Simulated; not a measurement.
C2H2 on a (001) slab of WSe$_{2}$ (P6_3/mmc (No. 194)), 6 planes, outer planes Se (top) and Se (bottom), 1 a cell of 37.2 Å², relaxed and still whole (its atoms last):

```
CELL_PARAMETERS angstrom
6.55806 0.00000 0.00000
-3.27903 5.67944 0.00000
0.00000 0.00000 27.89275
ATOMIC_POSITIONS crystal
Se 0.16667 0.33333 0.28681
Se 0.16667 0.83333 0.28681
Se 0.66667 0.33333 0.28681
Se 0.66667 0.83333 0.28681
W 0.33333 0.16667 0.34720
W 0.33333 0.66667 0.34720
W 0.83333 0.16667 0.34720
W 0.83333 0.66667 0.34720
Se 0.16667 0.33333 0.40759
Se 0.16667 0.83333 0.40759
Se 0.66667 0.33333 0.40759
Se 0.66667 0.83333 0.40759
Se 0.33310 0.16597 0.51625
Se 0.33297 0.66585 0.51625
Se 0.83271 0.16605 0.51628
Se 0.83278 0.66566 0.51625
W 0.16617 0.33241 0.57663
W 0.16620 0.83252 0.57662
W 0.66612 0.33262 0.57682
W 0.66637 0.83259 0.57664
Se 0.33221 0.16537 0.63710
Se 0.33296 0.66580 0.63714
Se 0.83305 0.16574 0.63715
Se 0.83333 0.66645 0.63712
C 0.59475 0.39494 0.75142
C 0.69893 0.28899 0.75786
H 0.50224 0.48862 0.74542
H 0.79147 0.19506 0.76342
```

The calculation used DFT PBE+D3(BJ), scalar-relativistic, plane waves, PAW. Plane waves to 420 eV, a k mesh through Γ of 3×3×1 on the computed 28-atom cell and Gaussian smearing (0.05 eV); no spin polarisation. A dipole correction removes the field between periodic images along c.

It binds with 0.22 eV a molecule against the clean slab and the free molecule (no zero-point or thermal terms); its shortest contact is H–Se 3.54 Å. Take first-order desorption with no barrier to adsorption, no reaction on the face and an assumed prefactor of 10^13 s⁻¹.

Q: How long does a molecule stay at 300 K?

A: τ = ν⁻¹·exp(E/k_BT) with k_BT = 0.0259 eV: E/k_BT = 8.5, so τ ≈ 5×10^-10 s. At about one hit a site a second (10⁻⁶ mbar) the coverage is near τ × 1 s⁻¹, so a layer needs more than atmospheric pressure.

Q: Where does its peak lie in a desorption experiment heated at 1 K/s?

A: The peak obeys E/(k_B·T_p²) = (ν/β)·exp(−E/k_BT_p). Solving gives T_p ≈ 83 K (E/k_BT_p = 30.9). An error of 0.1 eV in E moves it by about 38 K, and larger molecules have larger prefactors, which lowers it.

Q: Is this physisorption or chemisorption?

A: The tightest contact, C–Se 3.58 Å, is 1.83 times the sum of covalent radii, and deformation and lateral interaction add up to -0.01 eV; under 0.01 e cross the plane between them. This is physisorption.

Wall-clock times, where recorded: PBE+D3(BJ) cell relaxation (6 atoms), 20 s; PBE+D3(BJ) single point (3 runs, 4 to 28 atoms), 2.1 to 58 s each; PBE+D3(BJ) relaxation (4 runs, 4 to 28 atoms), 10 s to 18 min each. They ran on 4 threads of Arm Neoverse V1 or Arm Neoverse V2. Launch command of the longest: `dft run input.yaml --threads 4 --pin off --max-ram 10240MiB --backend cpu --events-out ev --progress --plain --runs-dir out`. This isn't a like-for-like benchmark. The hosts were shared with other jobs. The program was a development build.
